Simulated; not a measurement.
# Two states of GdAg

```
Ag Gd
1.0
     7.25749    0.00000    0.00000
     0.00000    3.62874    0.00000
     0.00000    0.00000    3.62874
Ag Gd
2 2
Direct
  0.00000 0.00000 0.00000
  0.50000 0.00000 0.00000
  0.25000 0.50000 0.50000
  0.75000 0.50000 0.50000
```

Method: PBE; PAW, plane waves to 420 eV, 4×7×7 Γ-centred mesh, fermi-dirac occupations (width 0.1298 eV), atoms fixed.

State A: Gd3 up, Gd4 up (collinear spin). State B: Gd3 up, Gd4 down (collinear spin).

**Question.** Which state is lower, and how do they differ?

**Answer.** State A is lower by 4.1 meV an atom at zero smearing.

| state | free energy (meV/atom) | largest moment in a small sphere (μB) | net moment (μB/cell) | gap on mesh (eV) | pressure (GPa) | largest force (eV/Å) |
| --- | --- | --- | --- | --- | --- | --- |
| A | 0.0 | 7.01 | 14.48 | metal | 3.3 | 0.00 |
| B | 4.4 | 6.97 | 0.00 | metal | 3.4 | 0.00 |

Origin: a database entry at a rescaled volume. Caveats: f shells without a U or exact exchange are poorly placed.

Of two timed runs behind this (inputs of 4 atoms), the shorter needed 87 s of wall time and the longer 1.7 min, on one thread (processor not recorded). The program was a development build.
